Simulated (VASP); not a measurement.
# H2CNO (C2H4N2O2) (P2_1/c) in VASP: single point with PBE+D3(BJ)

Aim: the single point of H2CNO (C2H4N2O2) with PBE+D3(BJ).

All numbers are computed with VASP 6.6.1; they aren't measurements. Logs are shortened: lines on timing, memory, paths and dates and some standing lists are left out, and cuts for length are marked.

## (1) Starting point

Symmetry: P2_1/c, No. 14, monoclinic system. The conventional cell has a = 3.493 Å, b = 6.195 Å, c = 8.952 Å, α = 90.00°, β = 112.19°, γ = 90.00°. Around H (site symmetry 1) lie 1 N at 0.99 Å. H (site symmetry 1) has 1 C at 1.03 Å as nearest neighbours. C (site symmetry 1) has 1 H at 1.03 Å as nearest neighbours. N (site symmetry 1) is surrounded by 1 H at 0.99 Å. O (site symmetry 1) has 1 C at 1.24 Å as nearest neighbours.

## (2) Single point, PBE+D3(BJ)

The input, INCAR:

```
SYSTEM = H2CNO
  ALGO = Fast
  EDIFF = 1E-7
  ENCUT = 520
  GGA = PE
  ISIF = 2
  ISMEAR = 0
  IVDW = 12
  LASPH = .TRUE.
  LCHARG = .FALSE.
  LREAL = Auto
  LWAVE = .FALSE.
  NBANDS = 50
  NELM = 100
  PREC = Accurate
  SIGMA = 0.1
```

The input, KPOINTS:

```
k-points
0
G
  6 4 2
  0 0 0
```

The input, POSCAR:

```
H2CNO
1.0
    3.4927000000      0.0000000000      0.0000000000
    0.0000000000      6.1946000000      0.0000000000
   -3.3809840745      0.0000000000      8.2889836945
H C N O
8 4 4 4
Direct
    0.7176000000      0.8357000000      0.9056000000
    0.2824000000      0.3357000000      0.5944000000
    0.2824000000      0.1643000000      0.0944000000
    0.7176000000      0.6643000000      0.4056000000
    0.9871000000      0.6280000000      0.1298000000
    0.0129000000      0.1280000000      0.3702000000
    0.0129000000      0.3720000000      0.8702000000
    0.9871000000      0.8720000000      0.6298000000
    0.1072100000      0.7819800000      0.1386000000
    0.8927900000      0.2819800000      0.3614000000
    0.8927900000      0.2180200000      0.8614000000
    0.1072100000      0.7180200000      0.6386000000
    0.9352500000      0.8954500000      0.0032300000
    0.0647500000      0.3954500000      0.4967700000
    0.0647500000      0.1045500000      0.9967700000
    0.9352500000      0.6045500000      0.5032300000
    0.3806200000      0.8538800000      0.2619800000
    0.6193800000      0.3538800000      0.2380200000
    0.6193800000      0.1461200000      0.7380200000
    0.3806200000      0.6461200000      0.7619800000
```

Potentials or basis: VASP PAW PBE potentials, release 64 (H, C, N, O).

The run is started by

```sh
cat potpaw_PBE.64/H/POTCAR potpaw_PBE.64/C/POTCAR potpaw_PBE.64/N/POTCAR potpaw_PBE.64/O/POTCAR > POTCAR
mpirun -np 1 vasp_std > vasp.out
```

OUTCAR:

```text
SYSTEM = H2CNO
   EDIFF = 1E-7
   ENCUT = 520
   GGA = PE
   ISIF = 2
   ISMEAR = 0
   IVDW = 12
   LASPH = .TRUE.
   LREAL = Auto
   NELM = 100
   PREC = Accurate
 IVDW          = 12

 ion  position               nearest neighbor table
   1  0.718  0.836  0.906-  13 0.99
   2  0.282  0.336  0.594-  14 0.99
   3  0.282  0.164  0.094-  15 0.99
   4  0.718  0.664  0.406-  16 0.99
   5  0.987  0.628  0.130-   9 1.03
   6  0.013  0.128  0.370-  10 1.03
   7  0.013  0.372  0.870-  11 1.03
   8  0.987  0.872  0.630-  12 1.03
   9  0.107  0.782  0.139-   5 1.03  17 1.24  13 1.33
  10  0.893  0.282  0.361-   6 1.03  18 1.24  14 1.33
  11  0.893  0.218  0.861-   7 1.03  19 1.24  15 1.33
  12  0.107  0.718  0.639-   8 1.03  20 1.24  16 1.33
  13  0.935  0.895  0.003-   1 0.99   9 1.33  15 1.38
  14  0.065  0.395  0.497-   2 0.99  10 1.33  16 1.38
  15  0.065  0.105  0.997-   3 0.99  11 1.33  13 1.38
  16  0.935  0.605  0.503-   4 0.99  12 1.33  14 1.38
  17  0.381  0.854  0.262-   9 1.24
  18  0.619  0.354  0.238-  10 1.24
  19  0.619  0.146  0.738-  11 1.24
  20  0.381  0.646  0.762-  12 1.24

  LATTYP: Found a simple monoclinic cell.
 ALAT       =     3.4927000000
 B/A-ratio  =     1.7735849057
 C/A-ratio  =     2.3734464723
 COS(beta)  =    -0.0134764146

  Lattice vectors:

 A1 = (   3.4927000000,   0.0000000000,   0.0000000000)
 A2 = (   0.0000000000,  -6.1946000000,   0.0000000000)
 A3 = (  -0.1117159255,   0.0000000000,  -8.2889836945)

Analysis of symmetry for initial positions (statically):
=====================================================================
 Subroutine PRICEL returns:
 Original cell was already a primitive cell.

 Routine SETGRP: Setting up the symmetry group for a
 simple monoclinic supercell.

 Subroutine GETGRP returns: Found  4 space group operations
 (whereof  2 operations were pure point group operations)
 out of a pool of  4 trial point group operations.

The static configuration has the point symmetry S_2 .
 The point group associated with its full space group is C_2h.

Analysis of symmetry for dynamics (positions and initial velocities):
=====================================================================
 Subroutine PRICEL returns:
 Original cell was already a primitive cell.

 Routine SETGRP: Setting up the symmetry group for a
 simple monoclinic supercell.

 Subroutine GETGRP returns: Found  4 space group operations
 (whereof  2 operations were pure point group operations)
 out of a pool of  4 trial point group operations.

The dynamic configuration has the point symmetry S_2 .
 The point group associated with its full space group is C_2h.

 Subroutine INISYM returns: Found  4 space group operations
 (whereof  2 operations are pure point group operations),
 and found     1 'primitive' translations

----------------------------------------------------------------------------------------

                                     Primitive cell

  volume of cell :     179.3395

  direct lattice vectors                    reciprocal lattice vectors
     3.492700000  0.000000000  0.000000000     0.286311450  0.000000000  0.116783250
     0.000000000  6.194600000  0.000000000     0.000000000  0.161430924  0.000000000
    -3.380984075  0.000000000  8.288983695     0.000000000  0.000000000  0.120642052

  length of vectors
     3.492700000  6.194600000  8.952000000     0.309212829  0.161430924  0.120642052

  position of ions in fractional coordinates (direct lattice)
     0.717600000  0.835700000  0.905600000
     0.282400000  0.335700000  0.594400000
     0.282400000  0.164300000  0.094400000
     0.717600000  0.664300000  0.405600000
     0.987100000  0.628000000  0.129800000
     0.012900000  0.128000000  0.370200000
[... 12 lines left out ...]
     0.619380000  0.146120000  0.738020000
     0.380620000  0.646120000  0.761980000

  ion indices of the primitive-cell ions
   primitive index   ion index
                 1           1
                 2           2
                 3           3
                 4           4
                 5           5
                 6           6
[... 12 lines left out ...]
                19          19
                20          20

----------------------------------------------------------------------------------------

 KPOINTS: k-points

Automatic generation of k-mesh.
 Grid dimensions read from file:
 generate k-points for:    6    4    2

 Generating k-lattice:

  Cartesian coordinates                     Fractional coordinates (reciprocal lattice)
     0.047718575  0.000000000  0.019463875     0.166666667  0.000000000  0.000000000
     0.000000000  0.040357731  0.000000000     0.000000000  0.250000000  0.000000000
     0.000000000  0.000000000  0.060321026     0.000000000  0.000000000  0.500000000

  Length of vectors
     0.051535471  0.040357731  0.060321026

  Shift w.r.t. Gamma in fractional coordinates (k-lattice)
     0.000000000  0.000000000  0.000000000

 Subroutine IBZKPT returns following result:
 ===========================================

 Found     24 irreducible k-points:

 Following reciprocal coordinates:
            Coordinates               Weight
  0.000000  0.000000  0.000000      1.000000
  0.166667  0.000000  0.000000      2.000000
  0.333333  0.000000 -0.000000      2.000000
  0.500000  0.000000  0.000000      1.000000
  0.000000  0.250000  0.000000      2.000000
  0.166667  0.250000  0.000000      4.000000
[... 16 lines left out ...]
  0.333333  0.500000  0.500000      2.000000
  0.500000  0.500000  0.500000      1.000000
   k-points           NKPTS =     24   k-points in BZ     NKDIM =     24   number of bands    NBANDS=     50
   number of dos      NEDOS =    301   number of ions     NIONS =     20
   total plane-waves  NPLWV =  94080
   dimension x,y,z NGX =    28 NGY =   48 NGZ =   70
   dimension x,y,z NGXF=    56 NGYF=   96 NGZF=  140
   ions per type =               8   4   4   4
   NGX,Y,Z   is equivalent  to a cutoff of  13.33, 12.88, 13.00 a.u.
   NGXF,Y,Z  is equivalent  to a cutoff of  26.65, 25.76, 26.00 a.u.
 SYSTEM =  H2CNO
   PREC   = accura    normal or accurate (medium, high low for compatibility)
   ISTART =      0    job   : 0-new  1-cont  2-samecut
   ICHARG =      2    charge: 1-file 2-atom 10-const
   ISPIN  =      1    spin polarized calculation?
   LNONCOLLINEAR =      F non collinear calculations
   LSORBIT =      F    spin-orbit coupling
   LASPH  =      T    aspherical Exc in radial PAW
   ENCUT  =  520.0 eV  38.22 Ry    6.18 a.u.   6.49 11.52 16.64*2*pi/ulx,y,z
   NELM   =    100;   NELMIN=  2; NELMDL= -5     # of ELM steps
   EDIFF  = 0.1E-06   stopping-criterion for ELM
   LREAL  =      T    real-space projection
   EDIFFG = 0.1E-05   stopping-criterion for IOM
   NSW    =      0    number of steps for IOM
   IBRION =     -1    ionic relax: 0-MD 1-quasi-New 2-CG
   NFREE  =      0    steps in history (QN), initial steepest desc. (CG)
   ISIF   =      2    stress and relaxation
   ISYM   =      2    0-nonsym 1-usesym 2-fastsym
   POTIM  = 0.5000    time-step for ionic-motion
   TEBEG  =    0.0;   TEEND  =   0.0 temperature during run
   PSTRESS=    0.0 pullay stress
   NELECT =      68.0000    total number of electrons
   NUPDOWN=      -1.0000    fix difference up-down
   EMIN   =  10.00;   EMAX   =-10.00  energy-range for DOS
   EFERMI =   0.00;   METHOD = LEGACY
   ISMEAR =     0;   SIGMA  =   0.10  broadening in eV -4-tet -1-fermi 0-gaus
   EFERMI_NEDOS =   21; number of points for ismear=-14 and -15
   IALGO  =     68    algorithm
   IMIX   =      4    mixing-type and parameters
     AMIX     =   0.40;   BMIX     =  1.00
     AMIX_MAG =   1.60;   BMIX_MAG =  1.00
  volume/ion in A,a.u.               =       8.97        60.51
  Fermi-wavevector in a.u.,A,eV,Ry     =   1.184911  2.239158 19.102782  1.404015
  Thomas-Fermi vector in A             =   2.321116
   LORBIT       =      0    0 simple, 1 ext, 2 COOP (PROOUT), +10 PAW based schemes
   GGA     = PE    functional components
   LHFCALC =     F    Hartree Fock is set to
   AEXX    =    0.0000 exact exchange contribution
   IVDW    =    12    specifies the selected vdW correction
   LEPSILON=     F    determine dielectric tensor
   LRPA    =     F    only Hartree local field effects (RPA)
 non-spin polarized calculation
 RMM-DIIS sequential band-by-band and
 Gauss-broadening in eV      SIGMA  =   0.10
  energy-cutoff  :      520.00
  volume of cell :      179.34
 maximum number of plane-waves:      4858
 NGX is ok and might be reduce to    28
   NGX = 13   NGY = 23   NGZ = 33

 number of electron      68.0000011 magnetization

 Free energy of the ion-electron system (eV)
  ---------------------------------------------------
  ext. energy  EPLUGINS =         0.00000000
  ---------------------------------------------------
  free energy    TOTEN  =      -124.99216682 eV

  energy without entropy =     -124.99216682  energy(sigma->0) =     -124.99216682

 E-fermi :   0.3987     XC(G=0):  -8.5102

 val. band max:       -0.0246951390   @ k =   0.5000   0.0000   0.0000
 cond. band min:       3.6388587353   @ k =   0.5000   0.0000   0.0000
 fundamental gap:      3.6635538743
 Fermi energy:         0.3987058158

 k-point     1 :       0.0000    0.0000    0.0000
  band No.  band energies     occupation
      1     -21.8543      2.00000
      2     -21.6190      2.00000
      3     -20.7571      2.00000
      4     -20.6792      2.00000
      5     -19.6171      2.00000
      6     -19.3877      2.00000
[... 38 lines left out ...]
     45       9.1342      0.00000
     46       9.6240      0.00000

 k-point     2 :       0.1667    0.0000    0.0000
  band No.  band energies     occupation
      1     -21.7871      2.00000
      2     -21.6426      2.00000
      3     -20.7162      2.00000
      4     -20.6639      2.00000
      5     -19.5571      2.00000
      6     -19.4252      2.00000
[... 1070 lines left out ...]
 k-point    24 :       0.5000    0.5000    0.5000
  band No.  band energies     occupation
      1     -21.6233      2.00000
      2     -21.6233      2.00000
      3     -20.6352      2.00000
      4     -20.6352      2.00000
      5     -19.4448      2.00000
      6     -19.4448      2.00000
[... 38 lines left out ...]
     45       9.9250      0.00000
     46       9.9276      0.00000
 [bands above 46 left out]

------------------------ aborting loop because EDIFF is reached ----------------------------------------

 Edisp (eV)   -1.44475

 E8    (eV) :    -0.3444

  FORCE on cell =-STRESS in cart. coord.  units (eV):
  Direction    XX          YY          ZZ          XY          YZ          ZX
  --------------------------------------------------------------------------------------
  -------------------------------------------------------------------------------------
  Total       3.90980    12.16756    10.81116     0.00000     0.00000     5.02265
  in kB      34.92929   108.70218    96.58441     0.00000     0.00000    44.87123
  external pressure =       80.07 kB  Pullay stress =        0.00 kB

 VOLUME and BASIS-vectors are now :
 -----------------------------------------------------------------------------
  energy-cutoff  :      520.00
  volume of cell :      179.34
      direct lattice vectors                 reciprocal lattice vectors
     3.492700000  0.000000000  0.000000000     0.286311450  0.000000000  0.116783250
     0.000000000  6.194600000  0.000000000     0.000000000  0.161430924  0.000000000
    -3.380984075  0.000000000  8.288983695     0.000000000  0.000000000  0.120642052

 POSITION                                       TOTAL-FORCE (eV/Angst)
 -----------------------------------------------------------------------------------
     -0.55546      5.17683      7.50650        -0.926097     -0.841457     -1.789646
     -1.02332      2.07953      4.92697         0.926097     -0.841457      1.789646
      0.66717      1.01777      0.78248         0.926097      0.841457      1.789646
      1.13503      4.11507      3.36201        -0.926097      0.841457     -1.789646
      3.00879      3.89021      1.07591        -0.965053     -2.439113     -0.141537
     -1.20658      0.79291      3.06858         0.965053     -2.439113      0.141537
[... 12 lines left out ...]
     -0.33193      0.90515      6.11744        -0.402448     -0.316892     -0.797532
     -1.24685      4.00245      6.31604         0.402448     -0.316892      0.797532
 -----------------------------------------------------------------------------------
    total drift:                                0.000000     -0.000000     -0.000000

  FREE ENERGIE OF THE ION-ELECTRON SYSTEM (eV)
  ---------------------------------------------------
  free  energy   TOTEN  =      -126.4369190185 eV

  energy  without entropy=     -126.4369190185  energy(sigma->0) =     -126.43691902
```

Run time: 9.6 min. Hardware: 1 thread of AMD EPYC 7R43 (Zen 3), shared host; peak memory 0.33 GiB.

Results:

| Quantity | Value |
| --- | --- |
| Free energy | -126.4369 eV |
| Pressure | 8.0 GPa |
| Largest force | 2.627 eV/Å |
| Band gap on the k mesh | 3.66 eV, direct |
| Dispersion energy per atom | -0.072 eV |

Forces on the atoms (eV/Å):
```
H   -0.926 -0.841 -1.790
H    0.926 -0.841  1.790
H    0.926  0.841  1.790
H   -0.926  0.841 -1.790
H   -0.965 -2.439 -0.142
H    0.965 -2.439  0.142
H    0.965  2.439  0.142
H   -0.965  2.439 -0.142
C    0.537  1.693 -0.209
C   -0.537  1.693  0.209
C   -0.537 -1.693  0.209
C    0.537 -1.693 -0.209
N    1.021  1.251  1.570
N   -1.021  1.251 -1.570
N   -1.021 -1.251 -1.570
N    1.021 -1.251  1.570
O    0.402  0.317  0.798
O   -0.402  0.317 -0.798
O   -0.402 -0.317 -0.798
O    0.402 -0.317  0.798
```

Levels at points of the mesh, in eV from the valence-band top:
| k point | band 32 | band 33 | band 34 | band 35 | band 36 | band 37 |
| --- | --- | --- | --- | --- | --- | --- |
| (0.00, 0.00, 0.00) | -0.89 | -0.43 | -0.25 | 3.95 | 4.36 | 4.93 |
| (0.50, 0.00, 0.00) | -0.66 | -0.55 | 0.00 | 3.66 | 4.37 | 5.25 |
| (0.00, 0.50, 0.00) | -0.77 | -0.31 | -0.31 | 3.99 | 3.99 | 5.29 |
| (0.50, 0.50, 0.00) | -0.85 | -0.26 | -0.26 | 4.06 | 4.06 | 5.39 |
| (0.00, 0.00, 0.50) | -0.89 | -0.35 | -0.35 | 4.14 | 4.14 | 5.18 |
| (0.50, 0.00, 0.50) | -0.78 | -0.29 | -0.29 | 4.01 | 4.01 | 5.40 |
| (0.00, 0.50, 0.50) | -1.06 | -0.28 | -0.28 | 3.99 | 3.99 | 5.29 |
| (0.50, 0.50, 0.50) | -1.09 | -0.28 | -0.28 | 4.07 | 4.07 | 5.36 |

Caveat: the standard files for N, O and F lose accuracy on very short bonds; forces of over 1 eV/Å show positions far from the minimum, so gaps and moduli don't describe the material at rest.
